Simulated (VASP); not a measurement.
Here is a VASP 6.6.1 calculation.

The input INCAR:

```
SYSTEM = LuAs
ALGO = Normal
EDIFF = 1E-6
EDIFFG = -0.005
ENCUT = 600
GGA = 91
IBRION = 2
ISIF = 3
ISMEAR = -1
LASPH = .True.
LCHARG = .False.
LREAL = .False.
LWAVE = .False.
NELM = 60
NSW = 60
PREC = Accurate
SIGMA = 0.05
```

KPOINTS

```
k-points
0
Gamma
  8 8 8
  0 0 0
```

POSCAR

```
LuAs
1.0
    0.0000000000      2.8381907470      2.8381907470
    2.8381907470      0.0000000000      2.8381907470
    2.8381907470      2.8381907470      0.0000000000
Lu As
1 1
Direct
    0.5000000000      0.5000000000      0.5000000000
    0.0000000000      0.0000000000      0.0000000000
```

Potentials or basis: VASP PAW PBE potentials, release 64 (Lu, As).

Run with:

```bash
$ cat potpaw_PBE.64/Lu/POTCAR potpaw_PBE.64/As/POTCAR > POTCAR
$ mpirun -np 1 vasp_std > vasp.out
```

What does it give for the band gap on the k mesh?

None (metal or under the smearing width).

Estimate the relaxed volume.

23.20 Å³/atom.

Estimate the space group after relaxing (to 0.05 Å).

Fm-3m (No. 225).

Predict the relaxed cell.

a = 4.033 Å, b = 4.033 Å, c = 4.033 Å, α = 60.00°, β = 60.00°, γ = 60.00°.

Final structure:
```cif
data_structure
_symmetry_space_group_name_H-M 'P 1'
_symmetry_Int_Tables_number 1
_cell_length_a 4.0335
_cell_length_b 4.0335
_cell_length_c 4.0335
_cell_angle_alpha 60.000
_cell_angle_beta 60.000
_cell_angle_gamma 60.000
_cell_volume 46.40
loop_
_atom_site_label
_atom_site_type_symbol
_atom_site_fract_x
_atom_site_fract_y
_atom_site_fract_z
_atom_site_occupancy
Lu1 Lu 0.50000 0.50000 0.50000 1
As1 As 0.00000 0.00000 0.00000 1
```

Caveat: the PAW data sets were made with another functional, which shifts forces and pressure a little. The run has no spin-orbit coupling, so splittings on Lu are missing.

Timing: the PW91 cell relaxation behind this (2 atoms in its input) took 76 s of wall time on one MPI rank of Intel Xeon Platinum 8375C (Ice Lake). The host was shared with other jobs, which can slow a run.
